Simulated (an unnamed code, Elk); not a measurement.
## Deep levels in Pb

```
Pb
1.0
     0.00000    2.46980    2.46980
     2.46980    0.00000    2.46980
     2.46980    2.46980    0.00000
Pb
1
Direct
  0.00000 0.00000 0.00000
```

Structure: COD 9012959, as refined from experiment and not relaxed. It is an old determination, and later ones may differ.

Theory: Elk 11.2.3 with local patches, DFT, PBE, all-electron APW+lo, Dirac cores, scalar-relativistic bands.

Settings: a Γ-centred 10×10×10 k mesh, Fermi–Dirac smearing of 0.0544 eV, R·Kmax = 8 on the mean sphere radius, lmax = 10, no spin polarisation; the unnamed code's LAPW agrees with Elk's plain run of this crystal in finding no gap (where the two part, Elk's levels and gaps are left out).

Levels are Kohn–Sham eigenvalues in eV below the Fermi level. Cores are solved by the Dirac equation on point nuclei, without Breit or QED terms; the bands are scalar-relativistic. These are initial-state values: measured binding energies are usually larger (except deep s levels of the heaviest atoms), while splittings and shifts carry over better.

(1) List the core levels of Pb.

(2) What are the spin–orbit splittings of the core shells of Pb?

Shifts from these values (positive: deeper below the Fermi level) under changes of the run:

| change | Pb 1s (eV) | Pb 5p3/2 (eV) |
| --- | --- | --- |
| functional LDA | ? | -0.16 |
| volume scaled by 1.03 | -0.02 | -0.02 |
| volume scaled by 0.97 | +0.01 | +0.02 |
| functional revPBE | ? | +0.05 |

(3) Fill in "Pb 1s (eV)" for the row "functional revPBE".

(4) What belongs in the row "functional LDA", column "Pb 1s (eV)"?

## Answers

(1) 1s 87977.7, 2s 15718.4, 2p1/2 15092.4, 2p3/2 12902.4, 3s 3769.6, 3p1/2 3487.6, 3p3/2 2998.9, 3d3/2 2536.5, 3d5/2 2432.5, 4s 850.18, 4p1/2 728.21, 4p3/2 608.60, 4d3/2 410.22, 4d5/2 387.90, 4f5/2 131.12, 4f7/2 126.09, 5s 139.57, 5p1/2 98.00, 5p3/2 75.66.

(2) 2p 2190.0 eV, 3p 488.7 eV, 3d 104.0 eV, 4p 119.6 eV, 4d 22.3 eV, 4f 5.0 eV, 5p 22.3 eV.

(3) +2.06.

(4) -69.19.

Wall-clock times: unnamed code, 10 s, on one thread of Arm Neoverse N1 or Intel Xeon Platinum 8488C (Sapphire Rapids), where recorded. The times give a sense of scale. Some hosts were shared with other jobs. The unnamed code was a development build.
